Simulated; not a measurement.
## A trial form of GePd

Computed with DFT PBE, scalar-relativistic, plane waves, PAW. Cutoff 420 eV, Gaussian smearing, Γ-centred meshes. Cell and atoms relax first on a coarse mesh and then on a finer one. In between, the cell is made exact in the group found at 0.06 Å. In metals the finer mesh still leaves noise of several meV/atom or more. The steps can't lower the symmetry of their start. No spin polarisation in the relaxation; trial moments died out in a coarse test.

Recipe of this trial structure of GePd: species swapped into a database cell of WN (Fm-3m, No. 225), with Pd on the W sites and Ge on the N sites. Lengths were set from tabulated atomic sizes, so they are only a guess.

```cif
data_structure
_symmetry_space_group_name_H-M 'P 1'
_symmetry_Int_Tables_number 1
_cell_length_a 3.3933
_cell_length_b 3.3933
_cell_length_c 3.3933
_cell_angle_alpha 60.000
_cell_angle_beta 60.000
_cell_angle_gamma 60.000
_cell_volume 27.63
loop_
_atom_site_label
_atom_site_type_symbol
_atom_site_fract_x
_atom_site_fract_y
_atom_site_fract_z
_atom_site_occupancy
Ge1 Ge 0.50000 0.50000 0.50000 1
Pd1 Pd 0.00000 0.00000 0.00000 1
```

Formation energies are uncorrected and refer to the elements' standard structures at the same level.

Problem. Describe the relaxed structure.

Solution. The symmetry stays Fm-3m (No. 225). The end has the rock salt type. The volume per atom grows by 28.3 %, from 13.8 to 17.7 Å³. The shortest distance goes from 2.40 Å (Ge–Pd) to 2.61 Å (Ge–Pd). The energy falls by about 0.47 eV/atom (the start's value is from the coarse mesh). Conventional cell: a = 5.215 Å. Ge is surrounded by 6 Pd at 2.61 Å; around Pd lie 6 Ge at 2.61 Å.

```cif
data_structure
_symmetry_space_group_name_H-M 'P 1'
_symmetry_Int_Tables_number 1
_cell_length_a 3.6873
_cell_length_b 3.6873
_cell_length_c 3.6873
_cell_angle_alpha 60.000
_cell_angle_beta 60.000
_cell_angle_gamma 60.000
_cell_volume 35.45
loop_
_atom_site_label
_atom_site_type_symbol
_atom_site_fract_x
_atom_site_fract_y
_atom_site_fract_z
_atom_site_occupancy
Ge1 Ge 0.50000 0.50000 0.50000 1
Pd1 Pd 0.00000 0.00000 0.00000 1
```

Problem. Give its energy and gap.

Solution. The energy over the elements is −0.12 eV/atom and the gap on the 18×18×18 mesh of the 2-atom cell is 0 eV (a metal).

The last run used Gaussian smearing of 0.10 eV. Symmetry constrained the relaxation, so the result can be a saddle point. Another cell of GePd relaxed alike, in Pnma (a cell as deposited in COD), lies 0.34 eV/atom lower, so this cell isn't the stable form at this level.

Wall times, where recorded: PBE single point (2 runs, 2 atoms), 1.2 to 3.9 s each; PBE cell relaxation (3 runs, 2 to 8 atoms), 9.8 s to 4.5 min each. They ran on one thread of Intel Xeon Platinum 8259CL (Skylake/Cascade Lake). Launch command: `dft run input.yaml --threads 1 --pin off --max-ram 2560MiB --backend cpu --events-out ev --progress --plain --runs-dir out`. The times give a sense of scale, and aren't a controlled comparison. The hosts were shared with other jobs. The program was a development build.
